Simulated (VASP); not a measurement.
InAs:

```xyz
4
Lattice="4.3114 0.0000 0.0000 -2.1557 3.7338 0.0000 0.0000 0.0000 7.0888" Properties=species:S:1:pos:R:3 pbc="T T T"
In    0.0000    2.4892    0.0042
In    2.1557    1.2446    3.5486
As    0.0000    2.4892    2.6577
As    2.1557    1.2446    6.2021
```

Measurements of this composition are mostly on another form, of space group No. 216.

```yaml
Program: VASP 6.6.1
Task: relaxation of cell and atoms
Functional: vdW-DF
Potentials_or_basis: VASP PAW PBE potentials, release 64 (In_d, As)
Cutoff: 600 eV
k_mesh: 7 × 7 × 4
Occupations: fermi-dirac, width 0.05 eV
Spin: no spin polarisation
```

At the start: pressure 4.6 GPa; volume 28.53 Å³/atom.

Where does the relaxation end?

Over 3 steps the energy falls by 35.2 meV/atom and the volume is 31.18 Å³/atom (+9.3 %); space group P6_3mc (No. 186, to 0.05 Å).

The path:
| step | energy change (eV) | largest force (eV/Å) | pressure (GPa) | volume (Å³) |
| --- | --- | --- | --- | --- |
| 1 | 0.0000 | 0.0253 | 4.62 | 114.11 |
| 2 | -0.1290 | 0.0103 | -1.06 | 128.26 |
| 3 | -0.1410 | 0.0023 | 0.02 | 124.73 |

Final structure:
```cif
data_structure
_symmetry_space_group_name_H-M 'P 1'
_symmetry_Int_Tables_number 1
_cell_length_a 4.4404
_cell_length_b 4.4404
_cell_length_c 7.3047
_cell_angle_alpha 90.000
_cell_angle_beta 90.000
_cell_angle_gamma 120.000
_cell_volume 124.73
loop_
_atom_site_label
_atom_site_type_symbol
_atom_site_fract_x
_atom_site_fract_y
_atom_site_fract_z
_atom_site_occupancy
In1 In 0.33333 0.66667 0.00072 1
In2 In 0.66667 0.33333 0.50072 1
As1 As 0.33333 0.66667 0.37478 1
As2 As 0.66667 0.33333 0.87478 1
```

Caveat: the PAW data sets were made with another functional, which shifts forces and pressure a little.

The vdW-DF cell relaxation behind this (4 atoms in its input) needed 6.1 min of wall time on one MPI rank of Intel Xeon Platinum 8488C (Sapphire Rapids). The command was `mpirun -np 1 vasp_std > vasp.out`. The host was shared, so the time is rough.
